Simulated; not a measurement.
# Relaxing ytterbium (fcc)

Method: DFT, PBE, plane waves (420 eV) with PAW, scalar-relativistic.

k-point mesh 10×10×10, Fermi-Dirac smearing 0.1 eV, no spin polarisation. Cell and atoms relax.

Starting structure:

```xyz
1
Lattice="0.0000 2.7431 2.7431 2.7431 0.0000 2.7431 2.7431 2.7431 0.0000" Properties=species:S:1:pos:R:3 pbc="T T T"
Yb    0.0000    0.0000    0.0000
```

**Question.** The pressure at the start is -2.0 GPa. By how much does the volume change?

**Answer.** From 41.28 to 35.77 Å³ per atom, -13.3 %. The final cell has a = 5.230 Å.

**Question.** How much energy does the relaxation gain?

**Answer.** 39.0 meV per atom.

Path of the relaxation (the plane waves are chosen anew near the end, which can shift the energy a little):

```
step  E − E(final) (meV/atom)  V (Å³/atom)  P (GPa)  max force (eV/Å)
   0                    39.03       41.281    -2.04             0.000
   1                    15.75       39.191    -1.41             0.000
   2                    -0.67       35.243     0.32             0.000
   3                    -1.00       35.906    -0.03             0.000
   4                     0.03       35.906    -0.07             0.000
   5                    -0.04       35.771    -0.01             0.000
   6                     0.00       35.771    -0.01             0.000
```

Time and hardware: the PBE relaxation behind this needed 18 s (wall time) on one thread (processor not recorded). The program was a development build.
